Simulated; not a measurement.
Li4Ca2MgSi2N6: 14N nuclear quadrupole resonance

Cell: a computed structure from the Materials Project (it need not be an observed phase).

```
Li Ca Mg Si N
1.0
     2.96424   -4.91312    0.00000
     2.96424    4.91312    0.00000
    -0.48566    0.00000    5.62252
Li Ca Mg Si N
4 2 1 2 6
Direct
  0.33218 0.99009 0.62471
  0.99009 0.33218 0.62471
  0.66782 0.00991 0.37529
  0.00991 0.66782 0.37529
  0.67800 0.32200 0.00000
  0.32200 0.67800 0.00000
  0.00000 0.00000 0.00000
  0.32174 0.32174 0.36703
  0.67826 0.67826 0.63297
  0.62205 0.62205 0.31309
  0.37795 0.37795 0.68691
  0.32259 0.03345 0.25210
  0.03345 0.32259 0.25210
  0.67741 0.96655 0.74790
  0.96655 0.67741 0.74790
```

Atoms are numbered from 1 in the order listed; like atoms form one site, named after its first atom.

Method: Kohn–Sham DFT, PBE, plane waves and PAW, scalar-relativistic, 420 eV cutoff, Γ-centred 6×6×5 k-points, Fermi–Dirac smearing 0.02 eV.

14N: I = 1, Q = 20.44 mb (year-2017 value). Static lattice, zero field.

(1) At which frequencies do the 14N NQR lines lie?

Results:

(1) For I = 1 the lines are ν± = (3/4)|C_Q|(1 ± η/3) and ν₀ = |C_Q|η/2.

```csv
site,atoms,V_zz (10²¹ V/m²),C_Q (MHz),η,line frequencies (MHz)
N10,"10, 11",-2.60,-1.29,0.74,"0.474, 0.728, 1.20"
N12,"12, 13, 14, 15",-1.04,-0.515,0.62,"0.161, 0.306, 0.466"
```

The run took 40 s of wall time (40 s of CPU time) and 0.68 GiB at its peak, on 1 thread of Arm Neoverse V2 (aarch64; 8 cores open to the job, memory cap 2.5 GiB, no GPU), a shared host with a load of 0.7 a core.
